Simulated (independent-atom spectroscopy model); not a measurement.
**Microprobe k-ratios of Cr₂FeO₄**

Material: Cr₂FeO₄, density 5.06 g/cm³ (from a cell in the Crystallography Open Database). Simulated microprobe data: single-scattering Monte Carlo (8000 tracks, Dirac elastic cross sections, Joy-Luo stopping), k-ratios against notional pure-element standards, absorption on the way out, no fluorescence or Coster-Kronig feeding. H to Be give no line. Absorption of lines under 1 keV comes from tables that are poor there, so their k-ratios are uncertain by tens of per cent; lines near an edge of the matrix are ill-defined too.

Beam 25 keV at normal incidence, take-off angle 52.5°.

| line | mass share (%) | k-ratio | k / mass fraction | escaping fraction | mean depth (nm) |
| --- | --- | --- | --- | --- | --- |
| Cr Kα | 46.5 | 0.436 | 0.94 | 0.96 | 760 |
| Fe Kα | 24.9 | 0.216 | 0.87 | 0.89 | 730 |
| O Kα | 28.6 | 0.209 | 0.73 | 0.30 | 930 |

Run: 1.2 s of CPU time on 1 thread of Intel(R) Xeon(R) Processor @ 2.60GHz (shared host), peak memory 0.87 GiB. The time includes the standards where they had not yet been cached.
